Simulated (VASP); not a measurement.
## AlNi: equation of state with PBE+TS

AlNi:

```
CELL_PARAMETERS angstrom
2.30068 -1.39468 0.00000
2.30068 1.39468 0.00000
-1.35645 0.00000 3.88084
ATOMIC_POSITIONS crystal
Ni 0.50532 0.49116 0.50027
Al 0.99840 0.00459 0.01093
```

The cell comes from a database or a generator and needn't be the stable form of this composition.

The cell isn't the ideal one: atoms moved at random, drawn with an rms of 0.05 Å.

```
Program             : VASP 6.6.1
Task                : equation of state
Functional          : PBE
Dispersion          : TS
Potentials or basis : VASP PAW PBE potentials, release 64 (Ni, Al)
Cutoff              : 600 eV
k mesh              : 6 × 6 × 4
Occupations         : fermi-dirac, width 0.05 eV
Spin                : non-collinear spin, program default start
```

The equilibrium volume is 11.69 Å³/atom (rough: see the caveat) and the bulk modulus at fixed shape and positions is 181 GPa (rough). The hirshfeld charges are Ni +0.03; Al -0.03 e.

Energy against volume, from the lowest point:
```
volume (Å³/atom)  energy (meV/atom)
          11.705               0.00
          11.954               3.22
          12.203              11.68
          12.452              24.75
          12.702              41.89
          12.951              62.60
          13.200              86.45
```

Wall time 13 min on 1 thread of Intel(R) Xeon(R) 6975P-C (Granite Rapids), on a shared host, peak memory 0.34 GiB.

Caveat: the k mesh is coarse (spacing up to 0.45 Å⁻¹), so the values aren't converged; the minimum lies near or beyond the end of the volumes run; the cell was scaled at fixed shape and fractional positions, which overstates the stiffness of a crystal with free parameters, most of all of layers and chains.
